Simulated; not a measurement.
Input, command and steps of a relaxation.

```yaml
crystal:
  lattice:
    - [-2.1564343354, 2.1564343354, 5.0325515666]
    - [2.1564343354, -2.1564343354, 5.0325515666]
    - [2.1564343354, 2.1564343354, -5.0325515666]
  atoms:
    - { symbol: Ca, position: [0.0, 0.0, 0.0] }
    - { symbol: Ge, position: [0.3750812375, 0.3750812375, 0.0] }
    - { symbol: Ge, position: [0.6249187625, 0.6249187625, 0.0] }
    - { symbol: Pd, position: [0.75, 0.25, 0.5] }
    - { symbol: Pd, position: [0.25, 0.75, 0.5] }
basis:
  ecutwfc: 420
kpoints:
  mp_grid: { grid: [12, 12, 12] }
hamiltonian:
  xc: pbe
scf:
  occupations: { method: gaussian, width: 0.1 }
output:
  forces: true
  stress: true
  eigenvalues: true
  write_density: true
  write_potential: true
  elf: true
  volumetric_format: npy
relax:
  adjacent_minimum: "off"
  f_tol: 0.01
  max_steps: 30
  cell: { stress_tol: 0.1, fix: [volume] }
```

```bash
dft run input.yaml --threads 1 --pin off --max-ram 2560MiB --backend cpu --events-out ev --progress --plain --runs-dir out
```

Method: DFT PBE, scalar-relativistic, plane waves, PAW.

The volume is held at 0.97 times that of the relaxed cell.

Of 4 frames 3 are shown, positions in Å and forces in eV/Å; the SCF threshold varies from step to step. Steps run on the plane waves of an earlier cell, with a Pulay correction in the pressure. The basis is chosen afresh for the last frame, the zero of the energies, and at times for earlier ones too; energy and pressure step there, also at an unchanged geometry.

```xyz
5
Lattice="-2.1564 2.1564 5.0326 2.1564 -2.1564 5.0326 2.1564 2.1564 -5.0326" Properties=species:S:1:pos:R:3:forces:R:3 pbc="T T T" step=1 free_energy_over_end_meV_per_atom=0.56 pressure_GPa=3.12
Ca    0.0000    0.0000    0.0000    0.0000    0.0000    0.0000
Ge    0.0000    0.0000    3.7752    0.0000    0.0000    0.1790
Ge    0.0000    0.0000    6.2899    0.0000    0.0000   -0.1790
Pd    0.0000    2.1564    2.5163    0.0000    0.0000    0.0000
Pd    2.1564    0.0000    2.5163    0.0000    0.0000    0.0000
5
Lattice="-2.1545 2.1545 5.0414 2.1545 -2.1545 5.0414 2.1545 2.1545 -5.0414" Properties=species:S:1:pos:R:3:forces:R:3 pbc="T T T" step=2 free_energy_over_end_meV_per_atom=0.09 pressure_GPa=2.91
Ca    0.0000    0.0000    0.0000    0.0000    0.0000    0.0000
Ge    0.0000    0.0000    3.7922    0.0000    0.0000    0.0500
Ge    0.0000    0.0000    6.2906    0.0000    0.0000   -0.0500
Pd    0.0000    2.1545    2.5207    0.0000    0.0000    0.0000
Pd    2.1545    0.0000    2.5207    0.0000    0.0000    0.0000
5
Lattice="-2.1515 2.1515 5.0558 2.1515 -2.1515 5.0558 2.1515 2.1515 -5.0558" Properties=species:S:1:pos:R:3:forces:R:3 pbc="T T T" step=4 free_energy_over_end_meV_per_atom=0.00 pressure_GPa=2.80
Ca    0.0000    0.0000    0.0000    0.0000    0.0000    0.0000
Ge    0.0000    0.0000    3.8092    0.0000    0.0000   -0.0058
Ge    0.0000    0.0000    6.3024    0.0000    0.0000    0.0058
Pd    0.0000    2.1515    2.5279    0.0000    0.0000    0.0000
Pd    2.1515    0.0000    2.5279    0.0000    0.0000    0.0000
```

The run took 2.9 min on 1 thread of Arm Neoverse V1, with other jobs on the host, peak memory 0.75 GiB.